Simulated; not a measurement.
Input of a run:

File input.yaml:

```yaml
crystal:
  lattice:
    - [0.0, 2.3712425216, 2.3712425216]
    - [2.3712425216, 0.0, 2.3712425216]
    - [2.3712425216, 2.3712425216, 0.0]
  atoms:
    - { symbol: Sb, position: [0.0, 0.0, 0.0] }
hamiltonian:
  xc: pbesol
  pseudopotentials: { kind: paw }
kpoints:
  mp_grid: { grid: [10, 10, 10] }
scf:
  occupations: { method: fermi_dirac, width: 0.05 }
output:
  forces: true
  stress: true
  eigenvalues: true
relax:
  f_tol: 0.01
  max_steps: 40
  cell: { stress_tol: 0.05, p_target: 20.0 }
```

Potentials or basis: built-in PAW.

The run is started by

```console
$ dft run input.yaml --threads 2 --pin off --max-ram 5632MiB --backend cpu --events-out ev --progress --plain --runs-dir out
```

Question: What does it give for the relaxed cell?

Answer: a = 3.122 Å, b = 3.122 Å, c = 3.122 Å, α = 60.00°, β = 60.00°, γ = 60.00°.

Question: Estimate the band gap on the k mesh.

Answer: None (metal or under the smearing width).

Question: Predict the relaxed volume.

Answer: 21.52 Å³/atom.

Question: What does it give for the space group after relaxing (to 0.05 Å)?

Answer: Fm-3m (No. 225).

Final structure:
```
Sb
1.0
     0.00000    2.20762    2.20762
     2.20762    0.00000    2.20762
     2.20762    2.20762    0.00000
Sb
1
Direct
  0.00000 0.00000 0.00000
```

Caveat: the volume moved by over 15 %; the PAW data sets come from PBE, with cores solved anew for the run's functional, which leaves a small shift of forces and pressure. The run has no spin-orbit coupling, so splittings on Sb are missing.

The PBEsol cell relaxation behind this took 3.7 s (wall time) on 2 threads of Arm Neoverse V1, with a peak memory of 0.29 GiB. The host was shared, so the time is rough. The program was a development build.
